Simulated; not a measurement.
## LaScSi, one cell by several methods

```
CELL_PARAMETERS angstrom
-2.17658 2.17658 8.14266
2.17658 -2.17658 8.14266
2.17658 2.17658 -8.14266
ATOMIC_POSITIONS crystal
La 0.32311 0.32311 0.00000
La 0.67689 0.67689 0.00000
Sc 0.50000 0.00000 0.50000
Sc 0.00000 0.50000 0.50000
Si 0.11809 0.11809 0.00000
Si 0.88191 0.88191 0.00000
```

Atoms are numbered in the order listed.

Structure from Materials Project entry mp-1024951 (possibly hypothetical), not relaxed further.

Spin–orbit coupling is left out, though it moves levels of the heavy atoms by tenths of an eV or more.

Levels of theory: DFT, r2SCAN, PAW with the program's default frozen-core files, scalar-relativistic; DFT, r2SCAN, all-electron PAW with datasets made for the crystal, scalar-relativistic; DFT, r2SCAN, all-electron LAPW, scalar-relativistic.

For PAW: a Γ-centred 11×11×11 k mesh, Fermi–Dirac smearing of 0.05 eV, cutoff 500 eV, no spin polarisation; the PAW files were made with PBE, and the program remakes their frozen cores for this functional. The crystal-made all-electron datasets (AE datasets) take a cutoff of 240 eV at this cell. LAPW targets a basis error of 1 meV/atom. The runs share mesh, smearing and spin set-up. Plane-wave (PAW) pressures include the program's estimate of the Pulay term.

Stress and pressure are positive in compression.

No spin–orbit coupling: at heavy atoms the gradients can be off by tens of per cent for that reason.

In a metal, gradients converge slowly with the k mesh: the values move by tens of per cent from one mesh to another, at times in sign, so only the comparison on one mesh counts.

Levels count from the Fermi level.

```json
{"quantity": "pressure (GPa)", "PAW": "-0.60", "AE datasets": "-0.60", "LAPW": "-0.60"}
{"quantity": "stress xx (GPa)", "PAW": "-0.27", "AE datasets": "-0.27", "LAPW": "-0.27"}
{"quantity": "stress zz (GPa)", "PAW": "-1.25", "AE datasets": "-1.25", "LAPW": "-1.25"}
{"quantity": "force on La1, z (eV/Å)", "PAW": "0.053", "AE datasets": "0.055", "LAPW": "0.054"}
{"quantity": "force on Si5, z (eV/Å)", "PAW": "-0.102", "AE datasets": "-0.105", "LAPW": "-0.106"}
{"quantity": "highest filled level at S (eV)", "PAW": "-0.009", "AE datasets": "-0.009", "LAPW": "-0.009"}
{"quantity": "lowest empty level at S (eV)", "PAW": "0.332", "AE datasets": "0.332", "LAPW": "0.332"}
{"quantity": "highest filled level at P (eV)", "PAW": "-0.068", "AE datasets": "-0.068", "LAPW": "-0.068"}
{"quantity": "lowest empty level at P (eV)", "PAW": "0.306", "AE datasets": "0.307", "LAPW": "0.306"}
{"quantity": "highest filled level at M (eV)", "PAW": "-0.119", "AE datasets": "-0.119", "LAPW": "-0.119"}
{"quantity": "lowest empty level at M (eV)", "PAW": "0.490", "AE datasets": "0.493", "LAPW": "0.493"}
{"quantity": "field gradient Vzz at La1 (10²¹ V/m²)", "PAW": "0.74", "AE datasets": "0.82", "LAPW": "–"}
{"quantity": "field gradient Vzz at Sc3 (10²¹ V/m²)", "PAW": "1.30", "AE datasets": "1.35", "LAPW": "–"}
```

PAW's pressure differs from the LAPW value by about 0.01 GPa or less. Datasets made for the crystal and LAPW share parts of one code, so their agreement isn't an independent check.

Cost: 3 timed runs behind this (inputs of 6 atoms) took 45 to 81 s of wall time each, on 2 threads (processor not recorded). Launch command: `dft run input.yaml --threads 2 --pin off --max-ram 6144MiB --backend cpu --events-out ev --progress --plain --runs-dir out`. The program was a development build.
